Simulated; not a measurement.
# CuPt (R-3m): further runs

The runs below take CuPt through relaxation of cell and atoms, with r2SCAN.

Everything below comes from runs of the program. Logs are shortened: lines on timing, memory, paths and dates and some standing lists are left out, and cuts for length are marked.

## (1) Starting point

The structure is trigonal, space group R-3m (No. 166). The conventional cell has a = 2.725 Å, b = 2.725 Å, c = 12.733 Å, α = 90.00°, β = 90.00°, γ = 120.00°. Pt (site symmetry -3m) is surrounded by 6 Cu at 2.64 Å and 6 Pt at 2.72 Å. Cu (site symmetry -3m) has 6 Pt at 2.64 Å and 6 Cu at 2.72 Å as nearest neighbours.

The cell comes from a database or a generator and needn't be the stable form of this composition.

## (2) Relaxation of cell and atoms, r2SCAN

The input, input.yaml:

```yaml
crystal:
  lattice:
    - [1.3622969706, 0.7865225227, 4.24445499]
    - [-1.3622969706, 0.7865225227, 4.24445499]
    - [0.0, -1.5730450454, 4.24445499]
  atoms:
    - { symbol: Pt, position: [0.5, 0.5, 0.5] }
    - { symbol: Cu, position: [0.0, 0.0, 0.0] }
hamiltonian:
  xc: r2scan
  pseudopotentials: { kind: paw }
kpoints:
  mp_grid: { grid: [11, 11, 11] }
scf:
  occupations: { method: fermi_dirac, width: 0.05 }
output:
  forces: true
  stress: true
  eigenvalues: true
relax:
  f_tol: 0.01
  max_steps: 40
  cell: { stress_tol: 0.05 }
```

Potentials or basis: built-in PAW.

Launch:

```sh
$ dft run input.yaml --threads 2 --pin off --max-ram 5632MiB --backend cpu --events-out ev --progress --plain --runs-dir out
```

The log of the run:

```text
Warning: RAYON_NUM_THREADS=2 ignored (pool sized by the plan → 2); use --threads N
basis.fft_grid_basis auto: the FFT boxes are laid along the combinations [[1, 0, -1], [0, 1, -1], [0, 0, 1]] of the cell's own vectors, 2.725, 2.725 and 4.527 Å long. The dense box has 20×20×36 points. Along the cell's own vectors, as sized, it would have 36×36×36, 3.24 times as many. Of the 12 symmetry operations that the crystal satisfies within crystal.symmetry.tolerance (time reversal apart; of a slab, those that keep its plane) the dense box along the cell's own vectors carries 12, and the one as laid loses 8 of those. basis.fft_grid_basis: typed keeps the cell's own vectors: state it where this run's energies or levels are differenced outside the engine with another run's, or held beside a run that keeps those vectors.
Engine: dft, aarch64-unknown-linux-gnu
Pseudopotentials: kind: paw
Pseudopotential: Pt, paw, valence charge 18, recommended cutoff 500 eV (meta_gga), Pt.paw
Pseudopotential: Cu, paw, valence charge 19, recommended cutoff 500 eV (meta_gga), Cu.paw
Functional definition: r2SCAN
  parameter k0 = 0.174
  parameter k1 = 0.065
  parameter a1 = 4.9479
  exchange = r2scan_x(k0 = k0, k1 = k1, a1 = a1)
  correlation = r2scan_c
Crystal: 2 atoms, lattice volume = 27.287 Å³
Basis set: ecut = 500 eV, 675 PW (Γ), FFT grids on a1−a3, a2−a3, a3, exchange–correlation on 80×80×144 points (64 copies of the dense FFT grid, shifted against one another)
Bands: 23, of which v1, the nominal top of the filled ones, is band 19 counted from 1 (18 counted from 0)
Symmetry: 12 space group operations
Space group: R-3m (ITA 166), of the structure as read, at distance tolerance 3.0e-5 Å
k-points: 146 of 1331
Non-local potential: Pt, projectors of the file, l = 0: 3, l = 1: 2, l = 2: 2, l = 3: 1
Non-local potential: Cu, projectors of the file, l = 0: 3, l = 1: 2, l = 2: 3, l = 3: 1
PAW form: soft (Blöchl's): semilocal exchange-correlation on the pseudo side does not see the compensation charge
PAW frozen core: Pt, regenerated for the run's functional (the file was generated under x = pbe(κ = 0.804, μ = 0.2195149727645171), c = pbe(β = 0.06672455060314922))
PAW frozen core: Cu, regenerated for the run's functional (the file was generated under x = pbe(κ = 0.804, μ = 0.2195149727645171), c = pbe(β = 0.06672455060314922))
PAW one-centre angular grid: Pt, 590 points (default); XC on 160 Gauss nodes
PAW one-centre angular grid: Cu, 590 points (default); XC on 160 Gauss nodes
Initial density: superposition of atomic densities (neutral atoms: chi_scale 0, normalization atom), corrected by the library's trained network
Initial wavefunctions: pseudopotential atomic-orbital guess
Functional: x = r2scan, c = r2scan; τ floored in thin density (d = 2e-4 eV/Å³)
SCF iter   1: F=—  HF=-19168.425300 eV  |F-HF|=—  |Δ(HF+E_count)|=         —  Δρ=3.41e-2  dr2=1.81e-1  dr2_τ=1.30e-2  ethr=1.77e-3  ⟨swp⟩=5.7  Hψ=13282  notcnv=0
preconditioner: auto → Kerker (q_TF=auto, 2.870 Å⁻¹)  [metal: Δε(μ)=0.022 eV  Ē_g=11.355 eV  σ=0.050 eV  W_gap=0.11  n_scr=14 (ndim 8)  ℏωp=32.6 eV  f_vac=0.000  D(μ)=1.07/eV (n_scr^D=2)]
SCF iter   2: F=—  HF=-19168.419128 eV  |F-HF|=—  |Δ(HF+E_count)|=   6.17e-3  Δρ=1.69e-2  dr2=5.82e-2  dr2_τ=2.34e-3  ethr=4.88e-4  ⟨swp⟩=2.1  Hψ=6268  notcnv=0  defer=28
SCF iter   3: F=—  HF=-19168.405100 eV  |F-HF|=—  |Δ(HF+E_count)|=   1.40e-2  Δρ=1.10e-2  dr2=2.06e-2  dr2_τ=8.02e-4  ethr=1.57e-4  ⟨swp⟩=2.1  Hψ=5290  notcnv=0  defer=28
SCF iter   4: F=—  HF=-19168.402427 eV  |F-HF|=—  |Δ(HF+E_count)|=   2.67e-3  Δρ=3.74e-3  dr2=2.65e-3  dr2_τ=5.45e-5  ethr=5.58e-5  ⟨swp⟩=1.6  Hψ=4520  notcnv=0  defer=28
SCF iter   5: F=—  HF=-19168.402198 eV  |F-HF|=—  |Δ(HF+E_count)|=   2.29e-4  Δρ=1.10e-3  dr2=2.56e-4  dr2_τ=5.24e-6  ethr=7.16e-6  ⟨swp⟩=2.1  Hψ=4270  notcnv=0  defer=28
SCF iter   6: F=—  HF=-19168.402365 eV  |F-HF|=—  |Δ(HF+E_count)|=   1.67e-4  Δρ=2.68e-4  dr2=1.80e-5  dr2_τ=1.51e-6  ethr=6.92e-7  ⟨swp⟩=2.0  Hψ=4887  notcnv=0  defer=28
SCF iter   7: F=—  HF=-19168.402376 eV  |F-HF|=—  |Δ(HF+E_count)|=   1.10e-5  Δρ=9.58e-5  dr2=3.22e-6  dr2_τ=9.46e-8  ethr=4.88e-8  ⟨swp⟩=2.0  Hψ=5080  notcnv=0  defer=28
SCF iter   8: F=—  HF=-19168.402379 eV  |F-HF|=—  |Δ(HF+E_count)|=   2.98e-6  Δρ=2.44e-5  dr2=1.52e-7  dr2_τ=4.79e-9  ethr=8.70e-9  ⟨swp⟩=2.0  Hψ=4898  notcnv=0  defer=28
SCF iter   9: F=-19168.402379 eV  HF=-19168.402379 eV  |F-HF|=5.83e-9  |Δ(HF+E_count)|=   1.64e-7  Δρ=5.75e-6  dr2=8.33e-9  dr2_τ=3.02e-10  ethr=2.70e-10  ⟨swp⟩=5.6  Hψ=13903  notcnv=0
SCF 1 converged in 9 iterations: F = -19168.402379 eV  dr2 = 8.33e-9
relax step   1: F+E_penalty+E_count = -19168.40237870 eV  Δ(F+E_penalty+E_count) = +0.000e0 eV  max|allowed force component| = 4.007e-29 eV/Å  Δτ_max = 0.0000 Å  P = -0.395 GPa  Ω = 27.287 Å³  (9 SCF iters, dr2 threshold 1.00e-7 eV, accepted)
Crystal: 2 atoms, lattice volume = 27.226 Å³
Initial density: handed on by an earlier stage of this run
Initial wavefunctions: those handed on with the density
iter 1 solved again at ethr=2.03e-7 eV; its pass at ethr=3.10e-3 eV (dr2=7.50e-5 eV) is discarded
SCF iter   1: F=—  HF=-19168.402190 eV  |F-HF|=—  |Δ(HF+E_count)|=         —  Δρ=6.07e-4  dr2=7.90e-5  dr2_τ=4.22e-4  ethr=2.03e-7  ⟨swp⟩=2.8  Hψ=16447  notcnv=0
preconditioner: auto → Kerker (q_TF=auto, 2.871 Å⁻¹)  [metal: Δε(μ)=0.020 eV  Ē_g=11.250 eV  σ=0.050 eV  W_gap=0.10  n_scr=14 (ndim 8)  ℏωp=32.6 eV  f_vac=0.000  D(μ)=1.00/eV (n_scr^D=2)]
SCF iter   2: F=—  HF=-19168.402595 eV  |F-HF|=—  |Δ(HF+E_count)|=   4.05e-4  Δρ=3.27e-4  dr2=1.46e-5  dr2_τ=2.46e-6  ethr=2.03e-7  ⟨swp⟩=2.0  Hψ=5971  notcnv=0
SCF iter   3: F=—  HF=-19168.402592 eV  |F-HF|=—  |Δ(HF+E_count)|=   2.75e-6  Δρ=1.59e-4  dr2=3.89e-6  dr2_τ=5.66e-7  ethr=3.94e-8  ⟨swp⟩=2.0  Hψ=5449  notcnv=0
SCF iter   4: F=—  HF=-19168.402592 eV  |F-HF|=—  |Δ(HF+E_count)|=   9.93e-8  Δρ=6.96e-5  dr2=5.14e-7  dr2_τ=6.39e-8  ethr=1.05e-8  ⟨swp⟩=1.3  Hψ=3408  notcnv=0
SCF iter   5: F=—  HF=-19168.402592 eV  |F-HF|=—  |Δ(HF+E_count)|=   3.34e-7  Δρ=3.01e-5  dr2=2.51e-7  dr2_τ=5.59e-9  ethr=5.41e-10  ⟨swp⟩=5.2  Hψ=13847  notcnv=0
SCF iter   6: F=-19168.402592 eV  HF=-19168.402592 eV  |F-HF|=5.05e-9  |Δ(HF+E_count)|=   1.42e-8  Δρ=5.57e-6  dr2=1.22e-8  dr2_τ=5.19e-10  ethr=5.41e-10  ⟨swp⟩=4.0  Hψ=10688  notcnv=0
SCF 2 converged in 6 iterations: F = -19168.402592 eV  dr2 = 1.22e-8
relax step   2: F+E_penalty+E_count = -19168.40259239 eV  Δ(F+E_penalty+E_count) = -2.137e-4 eV  max|allowed force component| = 1.262e-29 eV/Å  Δτ_max = 0.0000 Å  P = +0.074 GPa  Ω = 27.226 Å³  energy of the carried Pulay correction = +3.194e-5 eV  (6 SCF iters, dr2 threshold 2.00e-7 eV, accepted)
Crystal: 2 atoms, lattice volume = 27.237 Å³
iter 1 solved again at ethr=1.52e-8 eV; its pass at ethr=3.10e-3 eV (dr2=5.64e-6 eV) is discarded
SCF iter   1: F=—  HF=-19168.402547 eV  |F-HF|=—  |Δ(HF+E_count)|=         —  Δρ=1.38e-4  dr2=4.20e-6  dr2_τ=5.67e-5  ethr=1.52e-8  ⟨swp⟩=3.3  Hψ=18206  notcnv=0
preconditioner: auto → Kerker (q_TF=auto, 2.871 Å⁻¹)  [metal: Δε(μ)=0.046 eV  Ē_g=11.253 eV  σ=0.050 eV  W_gap=0.22  n_scr=14 (ndim 8)  ℏωp=32.6 eV  f_vac=0.000  D(μ)=0.98/eV (n_scr^D=2)]
SCF iter   2: F=—  HF=-19168.402597 eV  |F-HF|=—  |Δ(HF+E_count)|=   5.05e-5  Δρ=8.97e-5  dr2=1.40e-6  dr2_τ=1.25e-7  ethr=1.14e-8  ⟨swp⟩=2.0  Hψ=6081  notcnv=0
SCF iter   3: F=—  HF=-19168.402597 eV  |F-HF|=—  |Δ(HF+E_count)|=   6.02e-8  Δρ=5.33e-5  dr2=4.05e-7  dr2_τ=3.88e-8  ethr=3.80e-9  ⟨swp⟩=2.0  Hψ=4478  notcnv=0
SCF iter   4: F=—  HF=-19168.402597 eV  |F-HF|=—  |Δ(HF+E_count)|=   4.37e-8  Δρ=2.42e-5  dr2=1.44e-7  dr2_τ=7.89e-9  ethr=1.09e-9  ⟨swp⟩=2.0  Hψ=4274  notcnv=0
SCF iter   5: F=-19168.402597 eV  HF=-19168.402597 eV  |F-HF|=1.42e-8  |Δ(HF+E_count)|=   1.42e-8  Δρ=1.07e-5  dr2=4.05e-8  dr2_τ=1.04e-9  ethr=1.44e-10  ⟨swp⟩=4.0  Hψ=11314  notcnv=0
SCF 3 converged in 5 iterations: F = -19168.402597 eV  dr2 = 4.05e-8
relax step   3: F+E_penalty+E_count = -19168.40259734 eV  Δ(F+E_penalty+E_count) = -4.957e-6 eV  max|allowed force component| = 6.311e-29 eV/Å  Δτ_max = 0.0000 Å  P = -0.029 GPa  Ω = 27.237 Å³  energy of the carried Pulay correction = +2.399e-5 eV  (5 SCF iters, dr2 threshold 5.33e-8 eV, accepted)
Initial wavefunctions: pseudopotential atomic-orbital guess (no wavefunctions were taken with the density)
iter 1 solved again at ethr=7.55e-9 eV; its pass at ethr=3.10e-3 eV (dr2=2.79e-6 eV) is discarded
SCF iter   1: F=—  HF=-19168.402572 eV  |F-HF|=—  |Δ(HF+E_count)|=         —  Δρ=1.23e-5  dr2=4.66e-8  dr2_τ=1.51e-8  ethr=7.55e-9  ⟨swp⟩=4.2  Hψ=24682  notcnv=0
SCF iter   2: F=—  HF=-19168.402572 eV  |F-HF|=—  |Δ(HF+E_count)|=   3.14e-8  Δρ=8.98e-6  dr2=2.73e-8  dr2_τ=1.09e-9  ethr=1.26e-10  ⟨swp⟩=2.4  Hψ=5169  notcnv=0
SCF iter   3: F=—  HF=-19168.402572 eV  |F-HF|=—  |Δ(HF+E_count)|=   9.07e-9  Δρ=1.35e-5  dr2=2.88e-8  dr2_τ=5.96e-10  ethr=7.39e-11  ⟨swp⟩=2.0  Hψ=4789  notcnv=0
SCF iter   4: F=—  HF=-19168.402572 eV  |F-HF|=—  |Δ(HF+E_count)|=   5.37e-9  Δρ=2.30e-6  dr2=2.47e-9  dr2_τ=1.05e-10  ethr=7.39e-11  ⟨swp⟩=2.0  Hψ=4422  notcnv=0
SCF iter   5: F=—  HF=-19168.402572 eV  |F-HF|=—  |Δ(HF+E_count)|=  2.95e-10  Δρ=1.97e-6  dr2=7.12e-10  dr2_τ=3.96e-11  ethr=6.68e-12  ⟨swp⟩=2.3  Hψ=4522  notcnv=0
SCF iter   6: F=—  HF=-19168.402572 eV  |F-HF|=—  |Δ(HF+E_count)|=  5.09e-11  Δρ=3.53e-7  dr2=1.57e-11  dr2_τ=7.62e-13  ethr=1.00e-12  ⟨swp⟩=4.7  Hψ=16983  notcnv=0
SCF iter   7: F=—  HF=-19168.402572 eV  |F-HF|=—  |Δ(HF+E_count)|=  2.18e-11  Δρ=3.78e-7  dr2=2.62e-11  dr2_τ=3.21e-13  ethr=1.00e-12  ⟨swp⟩=5.0  Hψ=13381  notcnv=0
SCF iter   8: F=-19168.402572 eV  HF=-19168.402572 eV  |F-HF|=3.64e-12  |Δ(HF+E_count)|=  3.64e-12  Δρ=4.42e-8  dr2=3.64e-13  dr2_τ=2.15e-14  ethr=1.00e-12  ⟨swp⟩=4.0  Hψ=14030  notcnv=0
SCF 4 converged in 8 iterations: F = -19168.402572 eV  dr2 = 3.64e-13
relax step   4: F+E_penalty+E_count = -19168.40257162 eV  Δ(F+E_penalty+E_count) = +2.573e-5 eV  max|allowed force component| = 7.573e-29 eV/Å  Δτ_max = 0.0000 Å  P = -0.030 GPa  Ω = 27.237 Å³  stress off target by 4.41e-2 GPa  SCF on the basis re-selected at this cell (its energy is not comparable with the rows above)  (8 SCF iters)
basis re-selected at this cell: Δ(F+E_penalty+E_count) = +2.573e-5 eV, ΔP = -0.001 GPa vs the last step (what re-selecting the basis moved, of the pressure what is left beyond the Pulay correction that the steps carried, after the strain that the cell walked since its last selection, with what the two solves' SCF thresholds leave and, on support functions, any second-order correction that the steps lacked; it is no measure of the basis error at this ecutwfc). This SCF's stress stands 4.41e-2 GPa from its target on what of the cell is left free (relax.cell.stress_tol is 5.00e-2 GPa) and its largest allowed force component is 7.57e-29 eV/Å (relax.f_tol is 1.00e-2 eV/Å): within both
SCF converged after 8 iterations
Free energy (F): -19168.402572 eV
Harris-Foulkes:  -19168.402572 eV  (|F-HF|=3.64e-12)
Internal energy: -19168.394136 eV  (E = F + TS)
E sigma→0 (E₀):  -19168.398354 eV
Entropy (-TS):   -0.008435 eV (-4.218 meV/atom)
Fermi energy:    19.669013 eV
--- Per-component energies (eV) ---
  E_band       = -522.081279
  E_kinetic    = 938.641571
  E_local      = -5668.929028  (includes V_loc(G=0)·N_el)
  E_nonlocal   = 601.445658
  E_hartree    = 2417.296514
  E_xc         = -333.970417
  E_vxc        = -462.104207  (∫ρ·V_xc dr)
  E_paw        = -11161.893290  (= ΣΔE_a)
  E_vpaw       = -796.160812  (= ΣTr[D̂ρ^β])
  E_aug_tail   = 0.000304  (compensation charges beyond the density's cutoff)
  E_vtau       = 30.432210  (kinetic-family band-sum trace: ∫τ·v_τ [+ j·A + Jᵃ·Aᵃ] dr)
  E_ewald      = -5960.452846
  E_core_change = -0.532602  (= ΣΔE_core)
  E_smearing   = -0.008435  (= −TS)
  E_closure    = 0.000000  (closes the sum)
  Σ components = -19168.402572   (vs F -19168.402572, Δ=0.00e0)
--- Forces (eV/Å), atoms counted from 1 ---
  atom   1  Pt     0.00000000     0.00000000    -0.00000000
  atom   2  Cu     0.00000000     0.00000000     0.00000000
  max |Σ_I F_I| component: 1.18e-28 eV/Å
--- Stress (GPa, compression-positive) ---
       -0.044107       0.000000       0.000000
        0.000000      -0.044107      -0.000000
        0.000000      -0.000000      -0.001932
  P = ⅓ Tr σ = -0.0300 GPa (-0.300 kbar)
--- Band table (eV; the first three rows and the last of 146) ---
  k-point 0: bands = ["-96.1713", "-80.6027", "-52.0374", "-51.9744", "-51.9744", "-34.1353", "-34.0475", "-34.0475", "9.8469", "13.3929", "15.9997", "15.9997", "16.8648", "16.8648", "17.1165", "17.9476", "17.9476", "19.3848", "19.3848", "19.8563", "26.0812", "35.9126", "39.0168"]
  k-point 1: bands = ["-96.1711", "-80.6001", "-52.0371", "-51.9774", "-51.9752", "-34.1305", "-34.0856", "-34.0568", "10.1582", "13.6062", "15.8412", "16.2088", "16.7164", "16.9220", "17.1664", "17.8579", "17.9840", "18.2147", "19.2974", "21.2818", "26.1702", "36.2002", "37.4106"]
  k-point 2: bands = ["-96.1703", "-80.5932", "-52.0360", "-51.9856", "-51.9773", "-34.1872", "-34.1176", "-34.0816", "11.0281", "14.1384", "15.5300", "16.1911", "16.7257", "17.1119", "17.2417", "17.3372", "17.7582", "18.1381", "19.0634", "22.8661", "26.6011", "33.5881", "37.2655"]
  k-point 145: bands = ["-96.1711", "-80.6001", "-52.0366", "-51.9774", "-51.9752", "-34.1332", "-34.0857", "-34.0569", "11.5481", "13.4624", "15.7806", "15.9988", "16.5216", "16.8758", "17.2622", "17.3422", "17.6814", "17.8119", "18.6662", "18.9153", "33.2523", "35.9871", "36.7159"]
--- Relaxed structure (3 steps of the walk, 3 accepted, 1 SCFs on fresh bases) ---
  F+E_penalty+E_count = -19168.40257162 eV   max|allowed force component| = 7.573e-29 eV/Å   (the final SCF, on the basis selected at the relaxed cell)
  cell:  # Å, volume = 27.2372 Å³
    - [1.363055091898942, 0.786960224228144, 4.232000933311446]
    - [-1.363055091898942, 0.786960224228144, 4.232000933311446]
    - [-7.46958646970592e-19, -1.573920448456288, 4.232000933311446]
  atoms:
    - { symbol: Pt, position: [0.49999999999999994, 0.49999999999999994, 0.49999999999999994] }
    - { symbol: Cu, position: [-2.5972784461780352e-37, 4.765936288527486e-37, -2.104036585712714e-37] }
```

It took 22 s on 2 threads of Arm Neoverse V2, shared host; peak memory 0.46 GiB.

What came out:

```
Free energy                            : -19168.4026 eV
Relaxed volume                         : 13.62 Å³/atom
Relaxed cell                           : a = 4.515 Å, b = 4.515 Å, c = 4.515 Å, α = 35.14°, β = 35.14°, γ = 35.14°
Space group after relaxing (to 0.05 Å) : R-3m (No. 166)
Energy gained by relaxing              : 0.1 meV/atom
Ionic steps                            : 4
Pressure after relaxing                : 0.0 GPa
Band gap on the k mesh                 : none (metal or under the smearing width)
```

The path:
```tsv
step	energy change (eV)	largest force (eV/Å)	volume (Å³)
1	0.0000	0.0000	27.29
2	-0.0002	0.0000	27.23
3	-0.0002	0.0000	27.24
4	-0.0002	0.0000	27.24
```

Final structure:
```xyz
2
Lattice="1.3631 0.7870 4.2320 -1.3631 0.7870 4.2320 0.0000 -1.5739 4.2320" Properties=species:S:1:pos:R:3 pbc="T T T"
Pt    0.0000    0.0000    6.3480
Cu    0.0000    0.0000    0.0000
```

Levels at points of the mesh, in eV from the Fermi level:
```tsv
k point	band 17	band 18	band 19	band 20	band 21	band 22
(0.00, 0.00, 0.00)	-1.72	-0.28	-0.28	0.19	6.41	16.24
```

Caveat: the plane-wave basis is chosen anew once the cell has moved, so the energies of steps on either side of that aren't comparable; the PAW data sets come from PBE, with cores solved anew for the run's functional, which leaves a small shift of forces and pressure.

(Part 1 of 2 ends here.)
